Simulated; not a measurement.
Runs of the program on CuF2. The structure is tetragonal, space group I4/mmm (No. 139). Conventional cell: a = 3.733 Å, b = 3.733 Å, c = 11.934 Å, α = 90.00°, β = 90.00°, γ = 90.00°. Around Cu (site symmetry 4/mmm) lie 4 F at 1.87 Å. F (site symmetry mmm) has 2 Cu at 1.87 Å as nearest neighbours. The cell comes from a database or a generator and needn't be the stable form of this composition.

```csv
task,level,potentials or basis,U,k mesh,cutoff (eV),smearing,basis error allowed,mesh quality,gap on the mesh (eV),pressure (GPa)
single point,PBEsol,"all-electron LAPW, scalar-relativistic",-,6 × 6 × 6,459,fermi-dirac 0.03 eV,0.002 eV/atom,coarse,none,-1.2
phonons,PBEsol,"all-electron LAPW, scalar-relativistic",-,10 × 10 × 10,491,fermi-dirac 0.05 eV,0.002 eV/atom,not flagged,none,-
density of states,PBEsol,all-electron PAW datasets made for the crystal,-,10 × 10 × 10,500,fermi-dirac 0.05 eV,-,not flagged,none,-1.2
elastic constants,PBEsol,"all-electron LAPW, scalar-relativistic",-,8 × 8 × 8,491,fermi-dirac 0.05 eV,0.002 eV/atom,coarse,none,-1.2
density of states,PBEsol+U,"all-electron LAPW, scalar-relativistic",Cu d U = 6 eV,10 × 10 × 10,459,fermi-dirac 0.05 eV,0.002 eV/atom,not flagged,none,(a)
density of states,PBEsol,"all-electron LAPW, scalar-relativistic",-,10 × 10 × 10,459,fermi-dirac 0.05 eV,0.002 eV/atom,not flagged,none,-1.2
density of states,PBEsol+U,"all-electron LAPW, scalar-relativistic",Cu d U = 2 eV,10 × 10 × 10,459,fermi-dirac 0.05 eV,0.002 eV/atom,not flagged,none,-1.0
density of states,PBEsol+U,"all-electron LAPW, scalar-relativistic",Cu d U = 4 eV,10 × 10 × 10,459,fermi-dirac 0.05 eV,0.002 eV/atom,not flagged,none,-0.8
```

Alike in all rows: no spin polarisation; cell as given.

Q: Estimate the missing entries.

A: (a) -0.6.

Caveats: some runs use coarse meshes; an odd number of electrons without spin polarisation forces a metal; a magnetic or distorted state may lie lower; the run has no spin polarisation; semilocal functionals often make such compounds metallic where correlation or magnetic order opens a gap, which also shifts bond lengths (some runs); the density of states is complete only up to the lowest level of the last band computed (some runs); U is the effective U less J, on atomic orbitals that reach past the spheres (some runs); U without spin polarisation on a metal has little footing (some runs).

A gap of «none» marks a metal or a gap under the smearing width.

The runs don't all hold the same shells in valence.

Run times: 8 timed runs behind this took 17 s to 9.2 min of wall time each (median 52 s), on 2 threads of Arm Neoverse V1 or Arm Neoverse V2. Of these: PBEsol single point (3 atoms), 17 s; PBEsol elastic-constant run (3 atoms), 6.3 min; PBEsol phonon run, 9.2 min. Launch command: `dft run input.yaml --threads 2 --pin off --max-ram 8192MiB --backend cpu --events-out ev --progress --plain --runs-dir out`. The times give a sense of scale, and aren't a controlled comparison. The hosts were shared, and the program was a development build.
